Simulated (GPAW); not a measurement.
Runs of GPAW 26.7.0 on Sb. It takes space group R-3m (No. 166, trigonal). The conventional cell has a = 4.308 Å, b = 4.308 Å, c = 11.274 Å, α = 90.00°, β = 90.00°, γ = 120.00°. Sb (site symmetry 3m) is surrounded by 3 Sb at 2.91 Å. 

```csv
task,level,potentials or basis,cell,k mesh,cutoff (eV),maxiter,optimizer,fmax,max steps,convergence,gap on the mesh (eV),pressure (GPa),relaxed volume (Å³/atom),largest force (eV/Å)
relaxation of cell and atoms,PBEsol+D3(BJ)+ATM,"PAW data sets generated in the run's folder for this functional, pw",relaxed,6 × 6 × 6,600,150,BFGS,0.02 eV/Å,60,density=1e-05 forces=0.0001,none,0.0,(a),-
single point,r2SCAN,"GPAW PAW data sets (gpaw-data 1.2.1), pw",as given,6 × 6 × 6,450,120,-,-,-,default,none,(b),-,0.10
single point,PBEsol,"PAW data sets generated in the run's folder for this functional, pw",as given,8 × 8 × 8,600,150,-,-,-,-,none,-0.3,-,0.09
single point,PBEsol,"PAW data sets generated in the run's folder for this functional, pw","atoms moved at random, drawn with an rms of 0.05 Å",8 × 8 × 8,600,150,-,-,-,-,none,-0.8,-,0.12
relaxation of cell and atoms,PBEsol+D3,"PAW data sets generated in the run's folder for this functional, pw",relaxed,6 × 6 × 6,600,150,BFGS,0.02 eV/Å,60,density=1e-05 forces=0.0001,none,-0.1,29.36,0.02
```

Alike in all rows: no spin polarisation; smearing fermi-dirac 0.05 eV.

Question: Fill in the values left out.

Answer: (a) 28.51; (b) -0.2.

Caveats: the real-space grid changes only in steps as the cell moves (some runs); pairwise dispersion overbinds metals, which lowers pressure and volume (some runs); the cutoff is short for stress and forces, so pressures can be off by a GPa or more (some runs); the PAW data sets were made with another functional, which shifts forces and pressure a little (some runs).

A k mesh can miss the band edges, and the runs leave out spin-orbit coupling on Sb.

A gap of «none» marks a metal or a gap under the smearing width.

Runs at the PBE level aren't shown here.

Cost: 5 timed runs behind this (inputs of 2 atoms) took 55 s to 4.5 min of wall time each (median 4.2 min), on one thread of various AMD EPYC and Arm Neoverse processors. For example: PBEsol single point (2 runs), 55 s to 3.6 min each; PBEsol+D3 cell relaxation, 4.2 min; r2SCAN single point, 4.5 min. This isn't a like-for-like benchmark. The hosts were shared with other jobs, which can slow a run.
